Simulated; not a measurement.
**Stress against strain in KCl**

```xyz
2
Lattice="0.0000 3.1561 3.1561 3.1561 0.0000 3.1561 3.1561 3.1561 0.0000" Properties=species:S:1:pos:R:3 pbc="T T T"
K     0.0000    0.0000    0.0000
Cl    3.1561    3.1561    3.1561
```

Atom numbers follow the list: K1, Cl2.

The conventional cell has a = 6.312 Å, b = 6.312 Å, c = 6.312 Å, α = 90.00°, β = 90.00°, γ = 90.00°. K (atom 1) has 6 Cl at 3.16 Å as nearest neighbours. Around Cl (atom 2) lie 6 K at 3.16 Å.

Structure: COD 9003114, as refined from experiment and not relaxed.

Computed with DFT, LDA, all-electron LAPW, scalar-relativistic.

The runs use a Γ-centred 7×7×7 k mesh, Fermi–Dirac smearing of 0.03 eV, basis error target 1 meV/atom, no spin polarisation.

The strain is applied along the Cartesian axes of the cell as listed (the other components stay zero). Fractional coordinates are held (clamped ions).

σ is the change of stress from the unstrained cell, whose pressure is -2.08 GPa (positive in compression); in σ tension is positive, so slopes are stress–strain coefficients at that pressure.

Only quantities that a quadratic follows smoothly over the whole series are listed; rougher ones are left out.

```
εxx = εyy  σzz (GPa)  σxx (GPa)
  -0.0300      -0.26      -1.38
  -0.0100      -0.08      -0.38
   0.0000       0.00       0.00
   0.0100       0.08       0.32
   0.0200       0.16       0.58
   0.0300       0.24       0.79
```

Question: Fit the series and read off the stiffness at zero strain.

Answer: Least-squares fits y = p0 + p1 x + p2 x² to the rows give σzz (GPa): p1 = 8.29, p2 = -12; σxx (GPa): p1 = 36, p2 = -330. So 2 C12 = 8 GPa and C11 + C12 = 36 GPa.

Question: One run, at εxx = εyy = -0.0200, is withheld. Predict its row.

Answer: The fits give -0.17, -0.85; the run gave -0.17, -0.84.

Run times: 7 timed runs behind this (inputs of 2 atoms) took 4.9 to 7 s of wall time each (median 5.3 s), on one thread of Arm Neoverse V1 or Intel Xeon Platinum 8488C (Sapphire Rapids). Launch command: `dft run input.yaml --threads 1 --pin off --max-ram 3072MiB --backend cpu --events-out ev --progress --plain --runs-dir out`. The hosts were shared, so the times are rough. The program was a development build.
